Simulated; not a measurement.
A (100) slab of TaRu (P4/mmm (No. 123)), 8 planes, outer planes Ru (top) and Ta (bottom), with 8 atoms (Ta4Ru4) in a surface cell of A = 10.461 Å², as cut from the bulk:

```yaml
crystal:
  lattice:
    - [3.05634, 0.00000, 0.00000]
    - [0.00000, 3.42260, 0.00000]
    - [0.00000, 0.00000, 25.69719]
  atoms:
    - { symbol: Ta, position: [0.50000, 0.50000, 0.29186] }
    - { symbol: Ru, position: [0.00000, 0.00000, 0.35133] }
    - { symbol: Ta, position: [0.50000, 0.50000, 0.41080] }
    - { symbol: Ru, position: [0.00000, 0.00000, 0.47027] }
    - { symbol: Ta, position: [0.50000, 0.50000, 0.52973] }
    - { symbol: Ru, position: [0.00000, 0.00000, 0.58920] }
    - { symbol: Ta, position: [0.50000, 0.50000, 0.64867] }
    - { symbol: Ru, position: [0.00000, 0.00000, 0.70814] }
```

Theory: DFT PBE, scalar-relativistic, plane waves, PAW. Cutoff 420 eV; k points 11×10×1 on the computed 8-atom cell (Γ-centred); Gaussian smearing, width 0.10 eV; no spin polarisation. The cell repeats along c with a dipole correction in the vacuum.

Against the same 8 atoms in the bulk, the slab as cut lies 4.045 eV higher and the relaxed slab 3.466 eV higher.

Task: Work out the surface energy before and after relaxation.

Result: The slab has two faces, so γ = (E_slab − N·E_bulk)/(2A), the mean of both. As cut: 4.045/(2 × 10.461) = 0.1933 eV/Å², and 1 eV/Å² = 16.02 J/m², so γ = 3.10 J/m². Relaxed: 3.466/(2 × 10.461) = 0.1657 eV/Å² = 2.65 J/m². Relaxation recovers 14 % of the cost of cutting.

Task: What is the ideal work of this cut, per area?

Result: Griffith's ideal work is 2γ: 6.19 J/m² if the new faces stay rigid, 5.31 J/m² if they relax. One thickness was run, 8 planes, so γ can still shift with it.

Wall times, where recorded: PBE single point (2 runs, 2 to 8 atoms), 5.2 to 66 s each on one thread of Intel Xeon at 2.7 GHz; PBE cell relaxation (2 atoms), 65 s on one thread of Arm Neoverse V1; PBE relaxation (8 atoms), 7.3 min on one thread of Intel Xeon at 2.7 GHz. Launch command: `dft run input.yaml --threads 1 --pin off --max-ram 2560MiB --backend cpu --events-out ev --progress --plain --runs-dir out`. This isn't a like-for-like benchmark. The hosts were shared with other jobs. The program was a development build.
